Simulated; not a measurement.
# Calculated 43Ca NMR of the central transition for CaPHO4

Cell: a computed structure from the Materials Project (it need not be an observed phase), taken as it stands.

```
Ca H P O
1.0
     6.61754    0.00000    0.00000
     0.18885    6.88734    0.00000
     0.78124    1.68681    6.72800
Ca H P O
4 4 4 16
Direct
  0.56039 0.70034 0.27230
  0.43853 0.28959 0.73101
  0.16192 0.83731 0.66861
  0.83150 0.18647 0.33553
  0.11948 0.53050 0.54050
  0.26223 0.46569 0.04604
  0.74493 0.53990 0.94861
  0.00158 0.99110 0.02391
  0.62122 0.78924 0.71642
  0.37562 0.20637 0.27678
  0.04896 0.69409 0.20674
  0.94260 0.28894 0.78907
  0.78913 0.27520 0.65047
  0.19573 0.69095 0.36278
  0.08204 0.10550 0.83113
  0.94061 0.90585 0.16102
  0.66760 0.67366 0.93446
  0.33441 0.32849 0.05953
  0.50495 0.64593 0.63035
  0.48576 0.34710 0.37079
  0.82017 0.85824 0.59176
  0.17486 0.13631 0.39725
  0.47815 0.95811 0.74278
  0.51914 0.03833 0.24869
  0.16902 0.66972 0.01457
  0.84538 0.33510 0.98024
  0.88103 0.54325 0.28669
  0.10157 0.46592 0.69011
```

Atom numbers follow the list; atoms alike are taken as one site, whose name carries the number of the first.

Computed with an electronic-structure code: DFT, r2SCAN, plane waves and PAW, scalar-relativistic, 500 eV cutoff, Γ-centred 3×3×3 k-points, Fermi–Dirac smearing 0.02 eV.

43Ca has I = 7/2 and Q = -40.80 mb (Pyykkö 2018); at 23.5 T its Larmor frequency is ν₀ = 67.4 MHz. Only the quadrupole interaction is simulated: positions count from each site's isotropic chemical shift, and J coupling is left out, as are shift anisotropy and dipolar coupling, which fast spinning averages.

(1) Simulate the second-order pattern (fast magic-angle spinning, Gaussian broadening 0.04 kHz) of site Ca2 (7 O at 2.27–2.65 Å).

Answers

(1) The calculation gives C_Q = -3.33 MHz and η = 0.53, so ν_Q = 0.238 MHz and the centre of gravity lies at -6.81 ppm (-0.459 kHz).

| offset (kHz) | height |
| --- | --- |
| -1.158 | 0 |
| -1.128 | 0 |
| -1.097 | 5 |
| -1.066 | 8 |
| -1.036 | 9 |
| -1.005 | 9 |
| -0.975 | 9 |
| -0.944 | 9 |
| -0.913 | 10 |
| -0.883 | 18 |
| -0.852 | 27 |
| -0.822 | 30 |
| -0.791 | 32 |
| -0.760 | 34 |
| -0.730 | 36 |
| -0.699 | 39 |
| -0.668 | 44 |
| -0.638 | 56 |
| -0.607 | 94 |
| -0.577 | 100 |
| -0.546 | 80 |
| -0.515 | 73 |
| -0.485 | 71 |
| -0.454 | 71 |
| -0.424 | 73 |
| -0.393 | 81 |
| -0.362 | 96 |
| -0.332 | 91 |
| -0.301 | 73 |
| -0.270 | 64 |
| -0.240 | 58 |
| -0.209 | 53 |
| -0.179 | 50 |
| -0.148 | 47 |
| -0.117 | 44 |
| -0.087 | 42 |
| -0.056 | 36 |
| -0.026 | 14 |
| 0.005 | 1 |
| 0.036 | 0 |

The largest force is 0.3 eV/Å, so the atoms aren't at the calculated equilibrium and relaxing them would move these values.

Hardware: 1 thread of Arm Neoverse V2 (aarch64; 8 cores open to the job, memory cap 2.5 GiB, no GPU), a shared host with a load of 0.5 a core. Wall time 2.9 min, CPU time 2.9 min, peak memory 1.2 GiB.
